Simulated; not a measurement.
This script for a convergence test of the plane-wave cutoff of PbSe, space group Pm-3m with the Python package of the program (0.2.0) holds a mistake.

`ecut_pbse.py`:
```python
# -*- coding: utf-8 -*-
import warnings

import dft
import matplotlib.pyplot as plt


def main():
    warnings.simplefilter("ignore", dft.DeckWarning)

    pbse = (
        dft.Lattice.from_parameters(3.784322, 3.784322, 3.784322, alpha=90.0, beta=90.0, gamma=90.0)
        .atom("Pb", [0.0, 0.0, 0.0])
        .atom("Se", [0.5, 0.5, 0.5])
    )

    calc = (
        pbse.calculation()
        .functional(dft.Functional.LDA)
        .kpoints(6, 6, 6, center="gamma")
        .occupations("fixed")
        .scf(tolerance=1e-10)
        .band_table()
    )

    rows = []
    for value in [250, 350, 450, 550]:
        summary = calc.basis(value).run().report
        rows.append((value, summary["free_energy_ev"] / len(summary["lattice"]["sites"]), summary["n_iterations"], summary["gap_by_band_count_ev"], summary["n_pw"]))

    print(" cutoff (eV)   F/atom (eV)    iterations  gap by band count (eV)   plane waves")
    for row in rows:
        print(f"{str(row[0]):>12s}  {row[1]:12.5f}  {row[2]:12d}  {row[3]:22.3f}  {row[4]:12d}")

    for row in rows[:-1]:
        shift = 1000 * (row[1] - rows[-1][1])
        print(f"{row[0]}: {shift:+.2f} meV/atom" + ("  (within 2 meV)" if abs(shift) < 2 else ""))
    plt.figure(figsize=(4.5, 3))
    plt.plot([str(row[0]) for row in rows], [1000 * (row[1] - rows[-1][1]) for row in rows], "o-")
    plt.xlabel("cutoff (eV)")
    plt.ylabel("F - F(last) (meV/atom)")
    plt.tight_layout()
    plt.savefig("ecut.png", dpi=100)


if __name__ == "__main__":
    main()
```

`python ecut_pbse.py` gives:
```text
RunWarning: iter 1: σ=0 fill of 15 bands saw a band overlap (occupied 9.3507 eV > unoccupied 8.5426 eV) — on an unconverged iterate often a transient of an unconverged empty band; one that stands at the close is told there (band_overlap_at_count); if the run fails to converge, the spectrum is likely genuinely metallic [...]
RunWarning: the bands overlap at the fill by count (15 filled at each k-point of a channel): the highest filled level, 9.362608 eV at k-index 10, stands 0.8397 eV over the lowest empty one, 8.522897 eV at k-index 19, so that a fill of the lowest levels lies lower and no gap is reported. A metal, or a carrier in a [...]
 cutoff (eV)   F/atom (eV)    iterations  gap by band count (eV)   plane waves
         250   -8492.58595             8                  -0.840           461
         350   -8493.06171             8                  -0.877           799
         450   -8493.06332             8                  -0.877          1189
         550   -8493.06369             8                  -0.877          1575
250: +477.73 meV/atom
350: +1.98 meV/atom  (within 2 meV)
450: +0.37 meV/atom  (within 2 meV)
```
(Warnings from the package without file and line, shortened, repeats left out.)

The script ran to its end, but the result can't be trusted. Why?

The fault: fixed occupations, though the bands overlap at this level of theory. Mended:

`ecut_pbse.py`
```python
# -*- coding: utf-8 -*-
import warnings

import dft
import matplotlib.pyplot as plt


def main():
    warnings.simplefilter("ignore", dft.DeckWarning)

    pbse = (
        dft.Lattice.from_parameters(3.784322, 3.784322, 3.784322, alpha=90.0, beta=90.0, gamma=90.0)
        .atom("Pb", [0.0, 0.0, 0.0])
        .atom("Se", [0.5, 0.5, 0.5])
    )

    calc = (
        pbse.calculation()
        .functional(dft.Functional.LDA)
        .kpoints(6, 6, 6, center="gamma")
        .occupations("fermi_dirac", width=0.05)
        .scf(tolerance=1e-10)
    )

    rows = []
    for value in [250, 350, 450, 550]:
        summary = calc.basis(value).run().report
        rows.append((value, summary["free_energy_ev"] / len(summary["lattice"]["sites"]), summary["n_iterations"], summary["n_pw"]))

    print(" cutoff (eV)   F/atom (eV)    iterations   plane waves")
    for row in rows:
        print(f"{str(row[0]):>12s}  {row[1]:12.5f}  {row[2]:12d}  {row[3]:12d}")

    for row in rows[:-1]:
        shift = 1000 * (row[1] - rows[-1][1])
        print(f"{row[0]}: {shift:+.2f} meV/atom" + ("  (within 2 meV)" if abs(shift) < 2 else ""))
    plt.figure(figsize=(4.5, 3))
    plt.plot([str(row[0]) for row in rows], [1000 * (row[1] - rows[-1][1]) for row in rows], "o-")
    plt.xlabel("cutoff (eV)")
    plt.ylabel("F - F(last) (meV/atom)")
    plt.tight_layout()
    plt.savefig("ecut.png", dpi=100)


if __name__ == "__main__":
    main()
```

After the fix:

Output of `python ecut_pbse.py`:
```text
 cutoff (eV)   F/atom (eV)    iterations   plane waves
         250   -8492.60364            10           461
         350   -8493.08126             9           799
         450   -8493.08288             9          1189
         550   -8493.08325             9          1575
250: +479.61 meV/atom
350: +1.99 meV/atom  (within 2 meV)
450: +0.37 meV/atom  (within 2 meV)
```

What to keep in mind:
- For a metal this k-point mesh is coarse: on a finer one energies can move by several to tens of meV an atom and pressures by half a GPa or more, differences at one mesh by less.
- Spin-orbit coupling, which matters for elements this heavy, is left out.
- The structure comes from a database of computed cells and needn't be a stable or known phase.
- Shifts are counted from the last row, which is itself no proven limit.
- The script silences the warnings on its input, which a real study should read.
- The whole script took 7 s on 1 thread of Arm Neoverse V1, with other jobs on the host, peak memory 0.43 GiB.
